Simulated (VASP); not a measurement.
# MgTe, density of states: which settings are enough?

MgTe, F-43m (no. 216), 2 atoms in the cell. AM05; PAW potentials Te, Mg (PBE set). VASP 6.6.1.

Wanted: density of states by 0.5 eV bins within 4 %; centre of the states within 12 eV below the valence top within 0.01 eV.

What the run is for: density of states; Accuracy asked: tight; k mesh of the density: 6 × 6 × 6.

POSCAR:
```
MgTe
1.0
    0.0000000000      3.2319988239      3.2319988239
    3.2319988239      0.0000000000      3.2319988239
    3.2319988239      3.2319988239      0.0000000000
Te Mg
1 1
Direct
    0.2500000000      0.2500000000      0.2500000000
    0.0000000000      0.0000000000      0.0000000000
```

The series start from Plane-wave cutoff (eV): 230; k-point mesh: 10 × 10 × 10; Energy points (NEDOS): 2001; Occupations for the DOS: ISMEAR=-5; Electronic threshold (eV): 1e-6; Precision mode (PREC): Accurate. Each series keeps the choices made before it, and each single choice may use up half of a tolerance. Times cover all steps of a run.

## Plane-wave cutoff (eV)

| Plane-wave cutoff (eV) | Density of states by 0.5 eV bins, largest deviation against the largest value | Centre of the states within 12 eV below the valence top (eV) | Time (s) |
|---|---|---|---|
| 160 | 0.19 % | -3.522 | 10 |
| 200 | 0.17 % | -3.526 | 18 |
| 230 | 0.072 % | -3.529 | 16 |
| 260 | 0.046 % | -3.531 | 19 |
| 320 | 0.0066 % | -3.530 | 26 |
| 400 | 0.013 % | -3.530 | 31 |
| 450 (reference) | 0 % | -3.530 | 32 |

Chosen: 200, the loosest value from which every tighter one stays within half of the tolerance.

## k-point mesh

| k-point mesh | Density of states by 0.5 eV bins, largest deviation against the largest value | Centre of the states within 12 eV below the valence top (eV) | Time (s) |
|---|---|---|---|
| 4 × 4 × 4 | 22 % | -3.522 | 12 |
| 5 × 5 × 5 | 10 % | -3.506 | 12 |
| 7 × 7 × 7 | 7.1 % | -3.532 | 14 |
| 8 × 8 × 8 | 4.9 % | -3.528 | 15 |
| 10 × 10 × 10 | 2.8 % | -3.526 | 18 |
| 12 × 12 × 12 | 1.5 % | -3.512 | 22 |
| 15 × 15 × 15 | 0.51 % | -3.537 | 27 |
| 17 × 17 × 17 (reference) | 0 % | -3.533 | 34 |

Chosen: 15 × 15 × 15.

## Energy points (NEDOS)

| Energy points (NEDOS) | Density of states by 0.5 eV bins, largest deviation against the largest value | Centre of the states within 12 eV below the valence top (eV) | Time (s) |
|---|---|---|---|
| 301 | 8 % | -3.754 | 27 |
| 501 | 0.82 % | -3.594 | 26 |
| 1001 | 0.38 % | -3.568 | 26 |
| 2001 | 0.17 % | -3.537 | 27 |
| 4001 (reference) | 0 % | -3.530 | 25 |

Chosen: 4001; the next looser run is off by more than half of the tolerance, so convergence isn't shown beyond this value.

## Occupations for the DOS

| Occupations for the DOS | Density of states by 0.5 eV bins, largest deviation against the largest value | Centre of the states within 12 eV below the valence top (eV) | Time (s) |
|---|---|---|---|
| ISMEAR=-5 | 0 % | -3.530 | 25 |
| ISMEAR=-4 | 0 % | -3.530 | 24 |
| ISMEAR=0 SIGMA=0.05 | 2.3 % | -3.524 | 24 |
| ISMEAR=0 SIGMA=0.1 | 3.2 % | -3.527 | 24 |
| ISMEAR=-15 SIGMA=0.025 | 0 % | -3.530 | 24 |

Chosen: ISMEAR=-5; no other choice that stays within half of the tolerance saves 30 % of the time.

## Electronic threshold (eV)

| Electronic threshold (eV) | Density of states by 0.5 eV bins, largest deviation against the largest value | Centre of the states within 12 eV below the valence top (eV) | Time (s) |
|---|---|---|---|
| 0.001 | 1.6 % | -3.525 | 19 |
| 0.0001 | 0.074 % | -3.528 | 21 |
| 1e-5 | 0.074 % | -3.529 | 21 |
| 1e-6 (reference) | 0 % | -3.530 | 25 |

Chosen: 0.001.

## Precision mode (PREC)

| Precision mode (PREC) | Density of states by 0.5 eV bins, largest deviation against the largest value | Centre of the states within 12 eV below the valence top (eV) | Time (s) |
|---|---|---|---|
| Normal | 0.13 % | -3.526 | 9.4 |
| Accurate (reference) | 0 % | -3.525 | 19 |

Chosen: Normal.

## All choices together

| Input | Density of states by 0.5 eV bins, largest deviation against the largest value | Centre of the states within 12 eV below the valence top (eV) | Time (s) |
|---|---|---|---|
| defaults for smearing, thresholds and mesh (naive) | 20 % | -3.554 | 9.1 |
| chosen settings | 1.3 % | -3.526 | 9.4 |
| reference settings throughout | 0 % | -3.521 | 58 |

The chosen settings stay within the tolerance of the reference run, but the reference itself isn't shown to be converged in: Energy points (NEDOS).

## The input

INCAR.step1:
```
SYSTEM = MgTe
  GGA = AM
  ISMEAR = 0
  SIGMA = 0.03
  LWAVE = .FALSE.
  LCHARG = .TRUE.
  NBANDS = 20
  PREC = Normal
  LASPH = .TRUE.
  LREAL = .FALSE.
  ALGO = Normal
  EDIFF = 0.001
  NELM = 120
  GGA_COMPAT = .FALSE.
  ENCUT = 200
  EFERMI = MIDGAP
```

INCAR.step2, as INCAR.step1 but for:
```
- ISMEAR = 0
- SIGMA = 0.03
- LCHARG = .TRUE.
+ ISMEAR = -5
+ LCHARG = .FALSE.
+ NEDOS = 4001
+ LORBIT = 11
+ EMIN = -13.9511
+ EMAX = 11.0489
+ ICHARG = 11
```

KPOINTS.step1:
```
k-points
0
Gamma
  6 6 6
```

KPOINTS.step2:
```
Automatic mesh
0
Gamma
  15 15 15
  0 0 0
```

Commands (each step's output is kept before the next begins):
```
cat potpaw_PBE.64/Te/POTCAR potpaw_PBE.64/Mg/POTCAR > POTCAR
cp INCAR.step1 INCAR
cp KPOINTS.step1 KPOINTS
mpirun -np 1 vasp_std > vasp.out
cp INCAR.step2 INCAR
cp KPOINTS.step2 KPOINTS
mpirun -np 1 vasp_std > vasp.out
```

The chosen input took VASP 6.6.1 9.4 s on 1 core (AMD EPYC 9R45 (Zen 5)), a shared host.

## An input that fails: broad smearing on a coarse energy grid

It runs to its end, but against the unchanged starting input it is off by 38 % in the density of states by 0.5 eV bins, 0.087 eV in the centre of the states within 12 eV below the valence top.

Changes against the starting input:
```
(step 2)
- ISMEAR = -5
- NELM = 120
- NEDOS = 2001
+ ISMEAR = 0
+ NELM = 87
+ NEDOS = 301
+ SIGMA = 0.5
```
